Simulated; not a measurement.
## Varying the input for HBr

All trials start from this input:

```yaml
crystal:
  lattice:
    - [3.353776, 0.0, 0.0]
    - [1.676888, 4.038815, 0.0]
    - [1.676888, 0.0, 4.2544]
  atoms:
    - { symbol: H, position: [0.983473, 0.001257, 0.003471] }
    - { symbol: Br, position: [0.492958, 0.997276, 0.011254] }
basis:
  ecutwfc: 420
kpoints:
  mp_grid: { grid: [6, 6, 6] }
hamiltonian:
  xc: pbe
scf:
  occupations: { method: gaussian, width: 0.1 }
output:
  forces: true
  stress: true
  eigenvalues: true
```

Command:

```bash
dft run input.yaml --threads 1 --pin off --max-ram 1331MiB --backend cpu --events-out ev --progress --plain --runs-dir out
```

The run converges in 6 SCF iterations on 112 irreducible k-points: pressure 0.40 GPa, largest force 0.861 eV/Å, gap on the sampled k-points 1.50 eV.

The inputs are trials, many of them unsound on purpose. Their numbers show the effect of the settings and aren't properties of the material. Each trial's input is given as a difference from the reference's; energies are extrapolated to zero smearing where there is one, and pressure is positive in compression.

Trial 1:

```diff
 hamiltonian:
-  xc: pbe
+  xc: blyp
 scf:
-  occupations: { method: gaussian, width: 0.1 }
+  occupations: { method: gaussian, width: 0.098 }
```

The run converges in 6 SCF iterations on 112 irreducible k-points: pressure 1.15 GPa, largest force 0.973 eV/Å, gap on the sampled k-points 1.42 eV. Forces of BLYP on these PAW sets can be off by 10 %.

Trial 2:

```diff
 crystal:
   atoms:
-    - { symbol: H, position: [0.983473, 0.001257, 0.003471] }
+    - { symbol: H, position: [0.983473, 0.001257, 0.003471], spin: 0.1 }
 kpoints:
-  mp_grid: { grid: [6, 6, 6] }
+  mp_grid: { grid: [2, 6, 3] }
 hamiltonian:
+  dispersion: none
 scf:
-  occupations: { method: gaussian, width: 0.1 }
+  occupations: { method: methfessel_paxton, width: 0.033 }
+  lower_state_search: "off"
 output:
+  populations: true
+magnetization:
+  spin_polarized: true
```

The run converges in 15 SCF iterations on 20 irreducible k-points: pressure 3.55 GPa, largest force 3.112 eV/Å, gap on the sampled k-points 1.20 eV, cell moment 0.00 μB. It warns that the starting moments were lost; that the state wasn't tested for a lower one.

Trial 3:

```diff
 crystal:
+  symmetry: { detect: true }
 kpoints:
-  mp_grid: { grid: [6, 6, 6] }
+  mp_grid: { grid: [1, 1, 1] }
 scf:
-  occupations: { method: gaussian, width: 0.1 }
+  occupations: { method: fermi_dirac, width: "0.02 Ry" }
 output:
-  stress: true
+  stress: false
```

The run converges in 9 SCF iterations on 1 irreducible k-point: energy 3.65 eV per atom above the reference (the smearing is far too wide for the extrapolation to zero width), largest force 6.639 eV/Å.

Trial 4:

```diff
-basis:
-  ecutwfc: 420
+basis: {}
 kpoints:
+  band_path: { path: ["Γ", Q, X], npoints: 5 }
 hamiltonian:
+  pseudopotentials: { kind: nc }
 scf:
-  occupations: { method: gaussian, width: 0.1 }
+  occupations: { method: cold, width: "0.005 Ry" }
+  max_iter: 52
 output:
+  force: true
```

The program refuses the input:

```text
Error: YAML parse error: error: line 23 column 3: unknown field `force`, expected one of write_density, write_potential, write_potential_components, volumetric_format, write_bands, fatbands, populations, hubbard, elf, band_densities, bader, dos, optics, efg, charged_corrections, wannier …
```

Next try, without the unknown key:

```diff
 output:
-  force: true
```

The program refuses the input:

```text
Error: invalid value for `kpoints.band_path.path`: band-path label `Q` is not a tabulated point of the ORCF1 Brillouin zone — supply the fractional reciprocal coordinate `[kx, ky, kz]` instead
```

Next try, with these keys changed back:

```diff
 kpoints:
-  band_path: { path: ["Γ", Q, X], npoints: 5 }
```

The run converges in 6 SCF iterations on 112 irreducible k-points: at 980 eV, the cutoff that these potentials take when none is typed, pressure 0.38 GPa, largest force 0.850 eV/Å, gap on the sampled k-points 1.50 eV.